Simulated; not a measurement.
## Structures of ZnNi: which is lowest?

Plane-wave DFT with scalar-relativistic PAW potentials, cutoff 420 eV, Γ-centred meshes chosen by cell and gap, Gaussian smearing with energies taken to zero width. Every cell was relaxed (cell and atoms) in a run of its own, within the symmetry of its start. Functional: PBE+D3(BJ).

Relaxed structures (starts from databases or built by putting these elements on another compound's sites):
A. P4/mmm, 2 atoms in the computed cell, a = 2.676 Å, c = 3.233 Å; sites (symmetry × multiplicity) Zn 4/mmm × 1, Ni 4/mmm × 1; start: database
B. Pm-3m, 2 atoms in the computed cell, a = 2.851 Å; sites (symmetry × multiplicity) Zn m-3m × 1, Ni m-3m × 1; start: database

Rank them by energy. Could pressure change the order?

| structure | group | E − E(lowest) (meV/atom) | V (Å³/atom) | gap on mesh (eV) |
| --- | --- | --- | --- | --- |
| A | P4/mmm | 0.0 | 11.57 | 0.00 |
| B | Pm-3m | 15.5 | 11.58 | 0.00 |

A is lowest, 16 meV/atom under B. The two lowest differ in volume by under 3 %, too little for a first-order estimate of what pressure does to that pair (other pairs aren't weighed here); with rigid cells even 3 % in favour of the higher one would need about 7 GPa. Other structures may lie lower than all of these, and vibrations aren't counted.

Spin polarisation was left out, and a magnetic state may lie lower.

Run times: of two timed runs behind this (PBE+D3(BJ) cell relaxation; inputs of 2 atoms), the shorter needed 18 s of wall time and the longer 60 s, on one thread of Arm Neoverse V1 (where recorded). Some hosts were shared, and the program was a development build.
